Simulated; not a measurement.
# Structures of NbCr2: which is lowest?

Plane-wave DFT with scalar-relativistic PAW potentials, cutoff 420 eV, Γ-centred meshes chosen by cell and gap, Gaussian smearing with energies taken to zero width. Every cell was relaxed (cell and atoms) in a run of its own, within the symmetry of its start. Functional: PBE.

Relaxed structures (starts from databases or built by putting these elements on another compound's sites):
A. Fd-3m, 6 atoms in the computed cell, a = 6.946 Å; sites (symmetry × multiplicity) Nb -43m × 8, Cr .-3m × 16; start: database
B. P6_3/mmc, 6 atoms in the computed cell, a = 2.820 Å, c = 12.540 Å; sites (symmetry × multiplicity) Nb -6m2 × 2, Cr 3m. × 4; start: built
C. P6/mmm, 3 atoms in the computed cell, a = 4.086 Å, c = 2.977 Å; sites (symmetry × multiplicity) Nb 6/mmm × 1, Cr -6m2 × 2; start: built

Question: Rank them by energy. Could pressure change the order?

Answer:
```tsv
structure	group	E − E(lowest) (meV/atom)	V (Å³/atom)	gap on mesh (eV)
A	Fd-3m	0.0	13.96	0.00
B	P6_3/mmc	490	14.39	0.00
C	P6/mmm	594	14.35	0.00
```

A is lowest, 490 meV/atom under B. The lowest is also the densest of these, so pressure wouldn't bring one of the others in at first order. Other structures may lie lower than all of these, and vibrations aren't counted.

Spin polarisation was left out, and a magnetic state may lie lower.

Cost: 3 timed runs behind this (PBE cell relaxation; inputs of 3 to 6 atoms) took 38 s to 4.5 min of wall time each, on one thread of Intel Xeon Platinum 8259CL (Skylake/Cascade Lake) or Intel Xeon Platinum 8488C (Sapphire Rapids). Launch command: `dft run input.yaml --threads 1 --pin off --max-ram 2560MiB --backend cpu --events-out ev --progress --plain --runs-dir out`. The hosts were shared with other jobs. The program was a development build.
